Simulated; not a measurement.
## GaAs under changes of volume

One of the cells (19.890 Å³/atom); the others are scaled copies at fixed shape and fractional positions:

```
CELL_PARAMETERS angstrom
2.67506 0.00000 0.00000
0.00000 5.26948 0.00000
0.00000 0.00000 2.82210
ATOMIC_POSITIONS crystal
As 0.00000 0.00000 0.00061
Ga 0.00000 0.50000 0.64939
```

Measurements of this composition are mostly on another form, of space group No. 216.

```yaml
Program: an electronic-structure code
Functional: r2SCAN
Potentials_or_basis: built-in PAW
Cutoff: "500 eV (not typed: the program's choice for these potentials)"
k_mesh: 10 × 5 × 9
Occupations: fermi-dirac, width 0.05 eV
Spin: no spin polarisation
```

```csv
volume (Å³/atom),energy over the lowest point (meV/atom),pressure (GPa),largest force (eV/Å)
18.697,2.79,1.9,0.113
19.095,0.00,0.3,0.122
19.493,?,?,?
19.890,5.06,-2.3,0.136
20.288,12.19,-3.5,0.141
20.686,21.96,-4.5,0.146
21.084,34.12,-5.4,0.150
```

Problem. What does the run at 19.493 Å³/atom give?

Solution. Energy over the lowest point 0.89 meV/atom; pressure -1.1 GPa; largest force 0.129 eV/Å.

Worked out: A Birch-Murnaghan fit of order 3 (a polynomial in V^(-2/3)) to the other rows has its minimum at 19.19 Å³/atom with B0 = V·E''(V) = 69 GPa and B' = 4.3 at fixed shape and positions, which overstates the stiffness. It gives 0.89 meV/atom at 19.493 Å³/atom, against the run's 0.89, and -dE/dV = -1.0 GPa, against -1.1.

Energies are extrapolated to zero smearing.

Caveats: the PAW data sets come from PBE, with cores solved anew for the run's functional, which leaves a small shift of forces and pressure.

Run times: 7 timed runs behind this (r2SCAN single point; inputs of 2 atoms) took 4.1 to 5.2 s of wall time each (median 4.3 s), on 2 threads of Intel Xeon Platinum 8488C (Sapphire Rapids). Launch command: `dft run input.yaml --threads 2 --pin off --max-ram 5632MiB --backend cpu --events-out ev --progress --plain --runs-dir out`. The hosts were shared, and the program was a development build.
